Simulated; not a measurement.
Two inputs for Ta₂O₅

Cell: a computed structure from the Materials Project (it need not be an observed phase).

```cif
data_structure
_symmetry_space_group_name_H-M 'P 1'
_symmetry_Int_Tables_number 1
_cell_length_a 3.8341
_cell_length_b 3.8689
_cell_length_c 21.2196
_cell_angle_alpha 92.310
_cell_angle_beta 95.166
_cell_angle_gamma 90.011
_cell_volume 313.23
loop_
_atom_site_label
_atom_site_type_symbol
_atom_site_fract_x
_atom_site_fract_y
_atom_site_fract_z
_atom_site_occupancy
Ta1 Ta 0.30426 0.90768 0.59757 1
Ta2 Ta 0.70715 0.08009 0.40250 1
Ta3 Ta 0.95086 0.97535 0.90945 1
Ta4 Ta 0.04195 0.00992 0.09049 1
Ta5 Ta 0.38304 0.95813 0.77827 1
Ta6 Ta 0.60437 0.03077 0.22176 1
O7 O 0.36226 0.45392 0.78114 1
O8 O 0.58261 0.53301 0.21905 1
O9 O 0.79280 0.90584 0.57725 1
O10 O 0.21677 0.08165 0.42270 1
O11 O 0.42900 0.97255 0.88371 1
O12 O 0.54573 0.01381 0.11615 1
O13 O 0.88890 0.95830 0.80393 1
O14 O 0.08513 0.02766 0.19601 1
O15 O 0.35062 0.92779 0.68763 1
O16 O 0.66141 0.05897 0.31254 1
O17 O 0.92162 0.47686 0.90794 1
O18 O 0.01576 0.50953 0.09181 1
O19 O 0.02146 0.99387 0.99985 1
O20 O 0.29412 0.40543 0.58215 1
O21 O 0.71410 0.58288 0.41811 1
```

Atom numbers follow the list; atoms alike are taken as one site, whose name carries the number of the first.

Reference run. Method: Kohn–Sham DFT, PBE, plane waves and PAW (field gradients read without the response of the frozen cores, which leaves them typically 4 to 6 % off), scalar-relativistic, 420 eV cutoff, Γ-centred 5×5×1 k-points, Fermi–Dirac smearing 0.02 eV.

Problem. The input is changed as follows: `scf.initial_density.chi_scale`: not typed → 0.0; `scf.lower_state_search`: not typed → standard. What happens to V_zz (10²¹ V/m²) and η?

Solution. 

| site | atom | V_zz reference | η reference | V_zz changed | η changed |
| --- | --- | --- | --- | --- | --- |
| Ta1 | 1 | 49.0 | 0.18 | 49.0 | 0.18 |
| Ta2 | 2 | 48.7 | 0.17 | 48.7 | 0.17 |
| Ta3 | 3 | -37.5 | 0.23 | -37.5 | 0.23 |
| Ta4 | 4 | -38.1 | 0.25 | -38.1 | 0.25 |
| Ta5 | 5 | -37.8 | 0.25 | -37.8 | 0.25 |
| Ta6 | 6 | -38.4 | 0.26 | -38.4 | 0.26 |
| O7 | 7 | 0.76 | 0.90 | 0.76 | 0.90 |
| O8 | 8 | 0.70 | 0.91 | 0.70 | 0.91 |
| O11 | 11 | -5.66 | 0.48 | -5.66 | 0.48 |
| O14 | 14 | -5.58 | 0.54 | -5.58 | 0.54 |
| O17 | 17 | 0.89 | 0.80 | 0.89 | 0.80 |
| O19 | 19 | -4.96 | 0.18 | -4.96 | 0.18 |

All printed values agree. The table leaves out 9 of the 21 sites, with |V_zz| up to 5.66; their tensors move by 0.01 at most along any direction. Mixing, solver and start steer the path to self-consistency, not the state that is reached here. SCF iterations: 9 and 13.

On the reference run: Without spin–orbit coupling the gradients at and beside Ta can be off by some per cent, at some sites by more.

Timing: of two timed runs behind this (inputs of 21 atoms), the shorter took 29 s of wall time and the longer 36 s, on one thread of Intel Xeon 6975P-C (Granite Rapids). Launch command: `dft run input.yaml --threads 1 --pin off --max-ram 3072MiB --backend cpu --events-out ev --progress --plain --runs-dir out`. The hosts were shared, so the times are rough. The program was a development build.
